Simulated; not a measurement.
**LiHg (Pm-3m): electronic heat capacity and spin susceptibility from the density of states**

Level of theory: DFT r2SCAN, scalar-relativistic, plane waves, PAW.

Settings: cutoff 500 eV, Γ-centred mesh 12×12×12 on the computed 2-atom cell, Gaussian smearing of 0.10 eV; no spin polarisation.

Relaxed cell: Pm-3m, a = 3.295 Å, b = 3.295 Å, c = 3.295 Å, α = 90.00°, β = 90.00°, γ = 90.00°, 2 atoms in the primitive cell. Whether it is the stable form of this composition wasn't checked.

The density of states at the Fermi level is 0.592 states/eV in the cell of 2 atoms (1 formula unit; both spins, tetrahedra on a 18×18×18 mesh).

Question: What Sommerfeld coefficient and Pauli susceptibility does this give?

Answer: Per formula unit N(E_F) = 0.592 states/eV. γ = (π²/3) k_B² N(E_F) N_A = 2.357 mJ/(mol K²) per state/eV, so γ = 1.4 mJ/(mol K²), a mole of formula units. χ_P = μ_B² N(E_F) N_A = 3.23×10⁻⁵ emu/mol per state/eV gives 1.9×10⁻⁵ emu/mol. This is the bare band result: a measured γ of the same phase is as a rule larger by a factor 1 + λ from phonons and spin fluctuations, the spin part of χ is larger by the Stoner factor, and a measured χ also holds orbital and core terms. N(E_F) at one energy is sensitive to the mesh where the density of states has sharp peaks.

Spin-orbit coupling is left out, which matters for the bands of heavy elements.

Run time: the r2SCAN single point behind this (2 atoms in its input) took 29 s (wall time) on one thread (processor not recorded). The program was a development build.
